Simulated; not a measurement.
Runs of the program on N. It takes space group Pa-3 (No. 205, cubic). Conventional cell: a = 5.561 Å, b = 5.561 Å, c = 5.561 Å, α = 90.00°, β = 90.00°, γ = 90.00°. N (site symmetry 3) has 1 N at 1.11 Å as nearest neighbours.

| task | level | cell | cutoff (eV) | gap on the mesh (eV) | pressure (GPa) | relaxed volume (Å³/atom) | largest force (eV/Å) |
| --- | --- | --- | --- | --- | --- | --- | --- |
| single point | PBE | atoms moved at random, drawn with an rms of 0.05 Å | 420 | 7.20 | 2.6 | - | 8.25 |
| single point | PBE | as given | 420 | (a) | 0.0 | - | 0.60 |
| relaxation of cell and atoms | PBEsol | relaxed | 420 | (b) | 0.0 | 28.50 | 0.01 |
| relaxation of cell and atoms | r2SCAN | relaxed | 500 | 8.25 | 0.0 | 23.60 | - |

Alike in all rows: potentials or basis built-in PAW; no spin polarisation; k mesh 5 × 5 × 5; smearing fermi-dirac 0.05 eV.

**Question.** Estimate the missing entries.

**Answer.** (a) 7.28; (b) 7.68.

Caveats: odd divisions of the mesh miss points on the zone boundary, where band edges often lie, so the gap on the mesh can be too wide; the plane-wave basis is chosen anew once the cell has moved, so the energies of steps on either side of that aren't comparable (some runs); the PAW data sets come from PBE, with cores solved anew for the run's functional, which leaves a small shift of forces and pressure (some runs); the volume moved by over 15 % (some runs).

A k mesh can miss the band edges.

Wall-clock times with 8 atoms in the input: PBE single point (2 runs), 0.59 to 3.7 s each on 4 threads of Intel Xeon 6975P-C (Granite Rapids); PBEsol cell relaxation, 4.9 s on 4 threads of AMD EPYC 9R45 (Zen 5); r2SCAN cell relaxation, 4.9 s on 4 threads of AMD EPYC 9R45 (Zen 5). The times give a sense of scale, and aren't a controlled comparison. The hosts were shared with other jobs. The program was a development build.
